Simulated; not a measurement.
CaF2: input, output and frames of a trajectory

Computed with DFT PBE, scalar-relativistic, plane waves, PAW. The runs took a 420 eV cutoff, a shifted (0.5, 0.5, 0.5 steps) 2×2×2 mesh and Fermi–Dirac smearing (0.1 eV). The mesh is coarse. No spin polarisation.

18 atoms, starting at 1.04 times the perfect crystal's volume (space group Fm-3m, the cell as given, not relaxed at this level); Langevin thermostat and barostat at 1200 K (friction 0.05 fs⁻¹), target pressure 2 GPa; 103 steps of 2 fs. The run is short and not equilibrated. The steps keep the starting cell's plane waves.

The run converged.

Command:
```bash
dft run input.yaml --threads 4 --pin off --max-ram 5120MiB --backend cpu --events-out ev --progress --plain --runs-dir out
```

Input:
```yaml
crystal:
  lattice:
    - [-5.5343832434, 2.7671916217, 2.7671916217]
    - [-2.7671916217, 5.5343832434, -2.7671916217]
    - [-5.5343832434, -2.7671916217, -2.7671916217]
  atoms:
    - { symbol: Ca, position: [0.0, 0.0, 0.0] }
    - { symbol: Ca, position: [0.1666666667, 0.6666666667, 0.5] }
    - { symbol: Ca, position: [0.5, 0.0, 0.5] }
    - { symbol: Ca, position: [0.3333333333, 0.3333333333, 0.0] }
    - { symbol: Ca, position: [0.8333333333, 0.3333333333, 0.5] }
    - { symbol: Ca, position: [0.6666666667, 0.6666666667, 0.0] }
    - { symbol: F, position: [0.125, 0.0, 0.625] }
    - { symbol: F, position: [0.2916666667, 0.6666666667, 0.125] }
    - { symbol: F, position: [0.625, 0.0, 0.125] }
    - { symbol: F, position: [0.4583333333, 0.3333333333, 0.625] }
    - { symbol: F, position: [0.9583333333, 0.3333333333, 0.125] }
    - { symbol: F, position: [0.7916666667, 0.6666666667, 0.625] }
    - { symbol: F, position: [0.375, 1.0, 0.875] }
    - { symbol: F, position: [0.5416666667, 0.6666666667, 0.375] }
    - { symbol: F, position: [0.875, 0.0, 0.375] }
    - { symbol: F, position: [0.7083333333, 0.3333333333, 0.875] }
    - { symbol: F, position: [0.2083333333, 0.3333333333, 0.375] }
    - { symbol: F, position: [0.0416666667, 0.6666666667, 0.875] }
basis:
  ecutwfc: 420
kpoints:
  mp_grid: { grid: [2, 2, 2], shift: [0.5, 0.5, 0.5] }
hamiltonian:
  xc: pbe
scf:
  occupations: { method: fermi_dirac, width: 0.1034 }
  lower_state_search: "off"
  convergence: { dr2_threshold: 1.0e-07 }
output:
  forces: true
  stress: true
md:
  timestep: 2.0
  n_steps: 103
  ensemble: npt_langevin
  temperature: 1200.0
  initial_velocities: maxwell_boltzmann
  seed: 31081
  friction: 0.05
  pressure: 2.0
```

Output (its end):
```
...
  E_kinetic    = 4163.747358
  E_local      = -11365.381343  (includes V_loc(G=0)·N_el)
  E_nonlocal   = 1261.319468
  E_hartree    = 4092.666304
  E_xc         = -1793.470903
  E_vxc        = -2270.492920  (∫ρ·V_xc dr)
  E_paw        = -7557.407521  (= ΣΔE_a)
  E_vpaw       = -1181.023560  (= ΣTr[D̂ρ^β])
  E_aug_tail   = 0.024813  (compensation charges beyond the density's cutoff)
  E_ewald      = -9437.590075
  E_smearing   = -0.000000  (= −TS)
  E_closure    = 0.000000  (closes the sum)
  Σ components = -20636.091899   (vs F -20636.091899, Δ=0.00e0)
--- Forces (eV/Å), atoms counted from 1 ---
  atom   1  Ca    -1.24213645     1.64395526     0.53378034
  atom   2  Ca     0.82834700    -0.42407633    -0.30704888
  atom   3  Ca    -1.15313621    -0.43412055    -0.91397193
  atom   4  Ca     0.64770221    -0.76967594     0.38392221
  atom   5  Ca    -0.50094483     0.05374532     0.32221013
  atom   6  Ca     0.43048502    -0.24841926    -0.12884650
  atom   7  F      0.13746537     0.14472539    -0.30862783
  atom   8  F     -0.65654436    -0.71642697     0.23358708
  atom   9  F      0.47238001    -1.46415145    -1.32046967
  atom  10  F     -0.22869456    -0.27142136     1.01331363
  atom  11  F      0.73485592    -0.16652575    -0.23948904
  atom  12  F      0.82393239     0.11404580     0.50354535
  atom  13  F     -0.66597157    -0.00786448     0.54415588
  atom  14  F      1.17468900     1.07794110    -1.23762993
  atom  15  F      0.38406245     0.26218453     0.41588137
  atom  16  F     -0.86535080     0.37220385     0.26814025
  atom  17  F     -0.49098763     0.27737350     0.50957605
  atom  18  F      0.16988850     0.55651622    -0.27199166
  max |Σ_I F_I| component: 4.15e-5 eV/Å
--- Stress (GPa, compression-positive) ---
        2.105086       0.012845      -0.612957
        0.012845       3.017344       0.454743
       -0.612957       0.454743       3.007738
  P = ⅓ Tr σ = 2.7101 GPa (27.101 kbar)
--- MD trajectory: 103 steps, t = 0.0 → 206.0 fs ---
  final state: T = 1021.5 K   F+E_penalty+E_count = -20636.09195130 eV   E_kin = 2.376773 eV
  conserved energy: peak-to-peak 8.211e-3 eV (4.562e-4 eV/atom) over 206.0 fs
  cell: V = 260.9168 Å³ at the end; means of 104 rows, the approach among them: V = 251.3423 Å³, P_inst = 5.5617 GPa
  mean static stress (GPa): xx 4.6406  yy 4.2894  zz 4.4266  yz 0.2027  xz -0.2195  xy -0.4622
  the result is of one more SCF, on plane waves selected at the last cell: its energy does not rank with the rows'
```

Frames along the run (Å, eV/Å; dE is the potential energy from the first frame):

```xyz
18
Lattice="-5.534 2.767 2.767 -2.767 5.534 -2.767 -5.534 -2.767 -2.767" Properties=species:S:1:pos:R:3:forces:R:3 pbc="T T T" time_fs=0.00 dE_eV=0.0000 T_K=1133
Ca    0.000    0.000    0.000    0.000    0.000    0.000
Ca   -5.534    2.767   -2.767    0.000    0.000    0.000
Ca   -5.534    0.000    0.000    0.000    0.000    0.000
Ca   -2.767    2.767    0.000    0.000    0.000    0.000
Ca   -8.302    2.767    0.000    0.000    0.000    0.000
Ca   -5.534    5.534    0.000    0.000    0.000    0.000
F    -4.151   -1.384   -1.384    0.000    0.000    0.000
F    -4.151    4.151   -1.384    0.000    0.000    0.000
F    -4.151    1.384    1.384    0.000    0.000    0.000
F    -6.918    1.384   -1.384    0.000    0.000    0.000
F    -6.918    4.151    1.384    0.000    0.000    0.000
F    -9.685    4.151   -1.384    0.000    0.000    0.000
F    -9.685    4.151   -4.151    0.000    0.000    0.000
F    -6.918    4.151   -1.384    0.000    0.000    0.000
F    -6.918    1.384    1.384    0.000    0.000    0.000
F    -9.685    1.384   -1.384    0.000    0.000    0.000
F    -4.151    1.384   -1.384    0.000    0.000    0.000
F    -6.918    1.384   -4.151    0.000    0.000    0.000
18
Lattice="-5.512 2.756 2.756 -2.756 5.512 -2.756 -5.512 -2.756 -2.756" Properties=species:S:1:pos:R:3:forces:R:3 pbc="T T T" time_fs=18.00 dE_eV=1.0350 T_K=689
Ca    0.048    0.062    0.031   -0.133   -0.356   -0.423
Ca   -5.542    2.639   -2.753    0.011    0.859    0.141
Ca   -5.418   -0.028   -0.014   -1.203    0.299    0.394
Ca   -2.833    2.726   -0.097    0.461    0.568    0.634
Ca   -8.224    2.821    0.069   -0.250   -0.877   -0.624
Ca   -5.521    5.547   -0.078   -0.095   -0.219   -0.244
F    -4.130   -1.283   -1.289    0.122   -0.160   -0.560
F    -4.306    4.186   -1.434    0.749   -0.140    0.352
F    -4.224    1.352    1.341    0.399    0.249    0.100
F    -6.991    1.360   -1.267    0.915    0.029   -0.268
F    -6.985    4.153    1.260    0.658    0.353    0.513
F    -9.862    4.058   -1.497    1.315    0.210    0.626
F    -9.645    4.123   -4.282   -0.010    0.197    0.127
F    -6.930    4.184   -1.358   -0.342   -0.374   -0.080
F    -6.882    1.310    1.548    0.038    0.227   -0.518
F    -9.411    1.341   -1.445   -1.316    0.184    0.384
F    -4.200    1.501   -1.299   -0.006   -0.624   -0.629
F    -6.767    1.512   -4.212   -1.310   -0.426    0.074
18
Lattice="-5.476 2.738 2.738 -2.738 5.476 -2.738 -5.476 -2.738 -2.738" Properties=species:S:1:pos:R:3:forces:R:3 pbc="T T T" time_fs=38.00 dE_eV=1.6049 T_K=909
Ca    0.040    0.028    0.101    0.006   -0.083   -1.019
Ca   -5.583    2.657   -2.592    0.271    0.361   -0.904
Ca   -5.441    0.025   -0.045   -0.793   -0.644    0.623
Ca   -2.915    2.806   -0.252    1.161    0.210    1.718
Ca   -8.163    2.717    0.146   -0.429   -0.436   -0.625
Ca   -5.564    5.509   -0.027   -0.135    0.623    0.049
F    -4.010   -1.327   -1.100    0.029    0.160   -1.137
F    -4.373    4.244   -1.299    0.706   -0.878   -0.175
F    -4.185    1.307    1.285    0.521    0.345    0.110
F    -6.746    1.096   -1.472   -0.429    0.936    0.176
F    -6.956    4.167    1.339    0.626   -0.146   -0.436
F    -9.719    4.027   -1.444    0.167   -0.253    0.245
F    -9.550    4.035   -4.379   -0.395    0.389    0.971
F    -7.075    4.107   -1.380    0.421   -0.742    0.809
F    -6.740    1.146    1.580   -0.318    0.793   -0.395
F    -9.406    1.224   -1.286   -0.493    0.415    0.243
F    -4.106    1.454   -1.363   -0.315   -0.618   -0.620
F    -6.830    1.498   -4.194   -0.601   -0.435    0.368
18
Lattice="-5.459 2.730 2.730 -2.730 5.459 -2.730 -5.459 -2.730 -2.730" Properties=species:S:1:pos:R:3:forces:R:3 pbc="T T T" time_fs=56.00 dE_eV=2.1768 T_K=1195
Ca    0.026    0.054   -0.048   -0.190    0.018    0.498
Ca   -5.477    2.671   -2.719    0.083   -0.844    0.639
Ca   -5.609    0.060    0.009    1.249   -1.595   -0.195
Ca   -2.906    2.890   -0.241    1.078   -1.218    1.470
Ca   -8.162    2.699    0.155   -0.604   -0.191   -0.365
Ca   -5.506    5.471    0.053   -0.646    0.220   -0.896
F    -3.897   -1.341   -0.950   -0.746    0.597   -1.747
F    -4.323    4.188   -1.221    0.285   -0.704   -0.859
F    -4.129    1.606    1.294   -0.286   -1.197   -0.045
F    -6.626    0.999   -1.630   -0.584    1.183    0.126
F    -6.849    4.044    1.360    0.404    0.031   -0.163
F    -9.696    3.894   -1.426    0.458    0.559    0.751
F    -9.680    3.987   -4.236    0.479   -0.073    0.430
F    -7.078    3.987   -1.318    0.340   -0.028    0.639
F    -6.692    1.092    1.503   -0.584    1.089    0.236
F    -9.344    1.215   -1.214   -0.249    1.243    0.335
F    -4.099    1.271   -1.271    0.156    0.445   -0.751
F    -6.849    1.353   -4.195   -0.643    0.462   -0.102
18
Lattice="-5.479 2.739 2.739 -2.739 5.479 -2.739 -5.479 -2.739 -2.739" Properties=species:S:1:pos:R:3:forces:R:3 pbc="T T T" time_fs=74.00 dE_eV=2.9065 T_K=1074
Ca    0.004    0.040   -0.239   -0.477    0.793    2.057
Ca   -5.523    2.625   -2.694   -0.277    0.701    0.113
Ca   -5.714    0.017    0.012    0.862   -0.824   -0.333
Ca   -2.894    2.910   -0.357    0.545   -0.891    1.789
Ca   -8.247    2.720    0.019   -0.045   -0.039    1.386
Ca   -5.605    5.647    0.038    0.331   -1.103   -1.232
F    -3.939   -1.215   -0.895   -0.790   -0.094   -1.029
F    -4.429    4.224   -1.123    0.666   -0.918   -0.954
F    -4.256    1.688    1.340    0.641   -1.714   -1.416
F    -6.753    1.121   -1.658   -0.002    0.129    0.283
F    -6.783    3.907    1.351   -0.422    1.554   -0.368
F    -9.692    3.910   -1.303   -0.099    0.897   -0.117
F    -9.879    4.006   -4.176    0.862    0.547   -0.003
F    -7.046    3.951   -1.186    0.367    0.863   -0.420
F    -6.897    1.271    1.451    0.248   -0.302   -0.155
F    -9.177    1.392   -1.251   -1.509   -0.822   -0.452
F    -4.193    1.309   -1.372    0.401    0.591    0.015
F    -6.837    1.432   -4.322   -1.301    0.628    0.837
18
Lattice="-5.501 2.751 2.751 -2.751 5.501 -2.751 -5.501 -2.751 -2.751" Properties=species:S:1:pos:R:3:forces:R:3 pbc="T T T" time_fs=94.00 dE_eV=2.9055 T_K=1163
Ca    0.014   -0.020   -0.289   -0.524    0.754    1.290
Ca   -5.612    2.555   -2.615   -0.654    2.738   -1.571
Ca   -5.881   -0.102   -0.010    0.970   -0.123   -0.450
Ca   -2.837    2.857   -0.311   -0.090   -0.755    0.879
Ca   -8.242    2.828   -0.022   -0.714   -0.590    0.959
Ca   -5.701    5.680   -0.061    0.405   -0.395   -0.726
F    -4.138   -1.146   -0.937   -0.307   -0.267   -1.139
F    -4.333    4.258   -1.038    0.020   -0.229   -1.052
F    -4.339    1.493    1.249    0.091   -0.791   -0.704
F    -6.831    1.112   -1.778    0.441   -0.137    1.275
F    -6.860    4.065    1.397    0.198    0.549   -0.644
F    -9.683    4.080   -1.257   -0.590   -0.388   -1.081
F    -9.976    4.150   -4.345    0.521   -0.355    0.863
F    -7.019    4.108   -1.246    0.209    0.155    0.200
F    -7.049    1.188    1.468    0.389    0.646   -0.355
F    -9.112    1.358   -1.369   -1.708   -0.155    0.936
F    -4.254    1.475   -1.582    1.568   -0.629    1.502
F    -6.970    1.527   -4.307   -0.224   -0.027   -0.183
18
Lattice="-5.529 2.764 2.764 -2.764 5.529 -2.764 -5.529 -2.764 -2.764" Properties=species:S:1:pos:R:3:forces:R:3 pbc="T T T" time_fs=112.00 dE_eV=2.6694 T_K=1156
Ca    0.024   -0.031   -0.253   -0.439    1.146    0.215
Ca   -5.617    2.580   -2.743   -0.755    1.606   -0.572
Ca   -5.937   -0.120   -0.044    1.224    0.042   -0.595
Ca   -2.814    2.824   -0.166   -0.535   -0.127   -0.261
Ca   -8.351    2.937    0.026    0.031   -0.711    0.293
Ca   -5.684    5.644   -0.221    0.316    0.740    0.628
F    -4.363   -1.252   -1.208    0.064    0.215   -0.357
F    -4.314    4.266   -1.080    0.395   -0.701   -1.076
F    -4.296    1.338    1.237   -0.520    0.532   -0.399
F    -6.907    1.131   -1.772    1.640    0.710    0.882
F    -6.723    4.369    1.346   -0.227   -0.438   -0.028
F    -9.731    4.106   -1.286   -0.507   -0.272   -1.080
F    -9.955    4.222   -4.376    0.343   -0.882    0.672
F    -6.975    4.321   -1.259   -0.803   -1.260   -0.479
F    -7.106    1.202    1.374    0.190    0.980   -0.012
F    -9.101    1.388   -1.313   -1.943   -0.246    0.716
F    -4.262    1.411   -1.601    0.843    0.193    1.282
F    -7.112    1.808   -4.315    0.685   -1.526    0.172
18
Lattice="-5.531 2.766 2.766 -2.766 5.531 -2.766 -5.531 -2.766 -2.766" Properties=species:S:1:pos:R:3:forces:R:3 pbc="T T T" time_fs=132.00 dE_eV=2.1274 T_K=1442
Ca   -0.003    0.083   -0.100   -0.452    0.728   -0.387
Ca   -5.669    2.695   -2.845   -0.472    0.322    0.768
Ca   -5.822   -0.080   -0.133    0.963   -0.353    0.964
Ca   -2.782    2.812   -0.091   -0.282    0.529    0.204
Ca   -8.451    2.964    0.094    0.648   -1.151   -0.696
Ca   -5.703    5.697   -0.201    0.735   -0.120    0.143
F    -4.502   -1.285   -1.427    0.594    0.230    0.022
F    -4.325    4.304   -1.103    0.560   -0.953   -0.775
F    -4.253    1.199    1.243   -0.955    1.111   -0.191
F    -6.652    1.098   -1.686   -0.526    0.617   -0.013
F    -6.546    4.532    1.340   -1.210   -1.051    0.609
F    -9.822    4.052   -1.288   -0.223    0.408   -0.681
F    -9.814    4.131   -4.303   -0.516   -0.123    0.025
F    -6.989    4.075   -1.475   -0.406   -0.288    0.369
F    -7.276    1.199    1.454    1.075    1.325   -0.878
F    -9.331    1.446   -1.216   -0.060   -1.004   -0.201
F    -4.063    1.329   -1.355   -0.111    1.161    0.481
F    -7.162    1.751   -4.266    0.638   -1.389    0.240
18
Lattice="-5.520 2.760 2.760 -2.760 5.520 -2.760 -5.520 -2.760 -2.760" Properties=species:S:1:pos:R:3:forces:R:3 pbc="T T T" time_fs=150.00 dE_eV=2.7438 T_K=1151
Ca   -0.097    0.150   -0.006    0.214   -1.365   -0.772
Ca   -5.710    2.755   -2.818    1.407    0.302   -0.647
Ca   -5.659   -0.016   -0.184    0.276   -0.019    1.379
Ca   -2.659    2.823   -0.075   -0.855    0.487    0.171
Ca   -8.452    2.947    0.115    0.808   -1.036   -1.023
Ca   -5.708    5.821   -0.172    0.823   -1.021    0.700
F    -4.588   -1.343   -1.474    1.836    0.691    0.332
F    -4.248    4.144   -1.342   -0.217   -0.006    0.181
F    -4.294    1.333    1.235   -0.277    0.264    0.325
F    -6.487    1.143   -1.771   -1.011   -0.924    0.985
F    -6.540    4.383    1.388   -0.975   -0.012   -0.603
F    -9.851    4.170   -1.278    0.224   -0.192   -0.747
F    -9.644    4.046   -4.187   -2.059    0.507    0.293
F    -7.024    3.802   -1.681   -1.463    1.565    1.870
F    -7.337    1.280    1.427    1.024    1.323   -1.127
F    -9.333    1.449   -1.139    0.114   -0.950   -0.858
F    -3.982    1.309   -1.291   -0.042    0.910    0.740
F    -7.133    1.594   -4.114    0.173   -0.523   -1.199
18
Lattice="-5.524 2.762 2.762 -2.762 5.524 -2.762 -5.524 -2.762 -2.762" Properties=species:S:1:pos:R:3:forces:R:3 pbc="T T T" time_fs=168.00 dE_eV=2.4087 T_K=1360
Ca   -0.128    0.128    0.017    0.355   -0.700   -0.869
Ca   -5.714    2.765   -2.748    1.671    0.996   -0.886
Ca   -5.562    0.009   -0.184    0.111    0.417    1.337
Ca   -2.530    2.898   -0.132   -2.542   -0.735    0.475
Ca   -8.451    2.873    0.168   -0.128    0.139   -0.750
Ca   -5.666    5.930   -0.051    0.036   -1.454   -0.163
F    -4.355   -1.331   -1.473   -0.027    0.026    0.551
F    -4.205    4.112   -1.573    0.011    0.528    0.342
F    -4.435    1.530    1.280    0.227   -0.809    0.578
F    -6.416    0.991   -1.899   -0.022   -0.333    1.289
F    -6.814    4.271    1.313    0.318   -0.193   -0.120
F   -10.005    4.187   -1.253    1.152   -0.317   -0.448
F    -9.698    4.096   -4.080   -0.487    0.154   -0.217
F    -7.098    3.681   -1.494   -0.958    1.209    0.670
F    -7.307    1.368    1.221    0.951   -0.086   -0.072
F    -9.321    1.326   -1.216   -0.006    0.064   -0.580
F    -3.995    1.486   -1.225   -0.002   -0.300   -0.066
F    -6.974    1.384   -4.196   -0.658    1.391   -1.070
18
Lattice="-5.551 2.775 2.775 -2.775 5.551 -2.775 -5.551 -2.775 -2.775" Properties=species:S:1:pos:R:3:forces:R:3 pbc="T T T" time_fs=188.00 dE_eV=2.8264 T_K=791
Ca   -0.034    0.048    0.030   -0.981    1.141    0.064
Ca   -5.712    2.813   -2.766    0.914    0.222   -0.068
Ca   -5.490    0.136   -0.094   -0.789    0.242    0.308
Ca   -2.592    2.922   -0.122   -1.091   -0.652    0.224
Ca   -8.579    2.812    0.118   -0.593    0.112    0.667
Ca   -5.638    5.901   -0.025   -0.040   -1.640   -0.581
F    -4.223   -1.365   -1.269   -0.722    0.078    0.463
F    -4.216    4.185   -1.614   -0.380    0.226    0.291
F    -4.536    1.665    1.479    1.140   -2.074   -1.460
F    -6.303    0.821   -2.014    0.335    0.540    0.629
F    -6.926    4.196    1.288    0.681    0.199    0.471
F   -10.108    4.217   -1.394    1.456    0.147    0.454
F    -9.727    4.117   -4.188   -0.561   -0.081    0.396
F    -7.133    3.497   -1.126    1.101    1.091   -1.961
F    -7.294    1.318    1.061    0.953   -0.412    0.063
F    -9.412    1.320   -1.283   -0.116    0.263   -0.436
F    -3.918    1.563   -1.276   -0.831   -0.455    0.275
F    -7.068    1.349   -4.346   -0.477    1.052    0.202
18
Lattice="-5.582 2.791 2.791 -2.791 5.582 -2.791 -5.582 -2.791 -2.791" Properties=species:S:1:pos:R:3:forces:R:3 pbc="T T T" time_fs=206.00 dE_eV=2.7619 T_K=1022
Ca    0.041    0.032   -0.020   -1.242    1.644    0.534
Ca   -5.733    2.931   -2.779    0.828   -0.424   -0.307
Ca   -5.472    0.300    0.008   -1.153   -0.434   -0.914
Ca   -2.686    2.982   -0.123    0.648   -0.770    0.384
Ca   -8.638    2.823    0.169   -0.501    0.054    0.322
Ca   -5.671    5.794   -0.015    0.430   -0.248   -0.129
F    -4.337   -1.306   -1.082    0.137    0.145   -0.309
F    -4.276    4.440   -1.607   -0.657   -0.716    0.234
F    -4.345    1.607    1.542    0.472   -1.464   -1.320
F    -6.212    0.940   -2.154   -0.229   -0.271    1.013
F    -6.949    4.286    1.361    0.735   -0.166   -0.239
F   -10.071    4.214   -1.506    0.824    0.114    0.504
F    -9.786    4.192   -4.352   -0.666   -0.008    0.544
F    -7.181    3.440   -1.122    1.175    1.078   -1.238
F    -7.251    1.255    0.994    0.384    0.262    0.416
F    -9.276    1.319   -1.347   -0.865    0.372    0.268
F    -3.950    1.556   -1.304   -0.491    0.277    0.510
F    -7.192    1.427   -4.344    0.170    0.556   -0.272
```

Wall time of the runs with 18 atoms in the input: PBE single point, 1.2 s; PBE dynamics run, 1.8 min. They ran on 4 threads (processor not recorded). The times give a sense of scale, and aren't a controlled comparison. The program was a development build.
